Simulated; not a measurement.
MnI2:

```
I Mn
1.0
     4.16000    0.00000    0.00000
    -2.08000    3.60267    0.00000
     0.00000    0.00000    6.82000
I Mn
2 1
Cartesian
  2.0800 1.2009 5.1150
  0.0000 2.4018 1.7050
  0.0000 0.0000 0.0000
```

Alike in all runs: program unnamed; functional PBE; potentials or basis built-in PAW; cutoff 420 eV (not typed: the program's choice for these potentials); k mesh 7 × 7 × 4; occupations fermi-dirac, width 0.05 eV.

Starts and where they ended:

| start | free energy over the lowest (meV/atom) | net moment (μB) | site or absolute moments (μB) | gap |
| --- | --- | --- | --- | --- |
| no spin polarisation | 886.7 | - | - | none (metal or under the smearing width) |
| collinear spin, ferromagnetic start of up to 4 μB | 0.0 | 5.00 | I +0.10; Mn +4.49 | 1.17 eV |
| collinear spin, random start of up to 2.46 μB | 0.0 | -5.00 | I -0.10; Mn -4.49 | 1.17 eV |

Allowing spin polarisation gains 887 meV/atom. A still lower state may exist.

Caveats: odd divisions of the mesh miss points on the zone boundary, where band edges often lie, so the gap on the mesh can be too wide (some runs); spin-orbit coupling is left out, which moves the levels of the heavy elements (some runs); an odd number of electrons without spin polarisation forces a metal (some runs); a magnetic or distorted state may lie lower (some runs); semilocal functionals often make such compounds metallic where correlation or magnetic order opens a gap, which also shifts bond lengths (some runs).

Time and hardware: 3 timed runs behind this (PBE single point; inputs of 3 atoms) took 4 to 13 s of wall time each, on 2 threads of Intel Xeon Platinum 8259CL (Skylake/Cascade Lake). Launch command: `dft run input.yaml --threads 2 --pin off --max-ram 5632MiB --backend cpu --events-out ev --progress --plain --runs-dir out`. The hosts were shared, and the program was a development build.
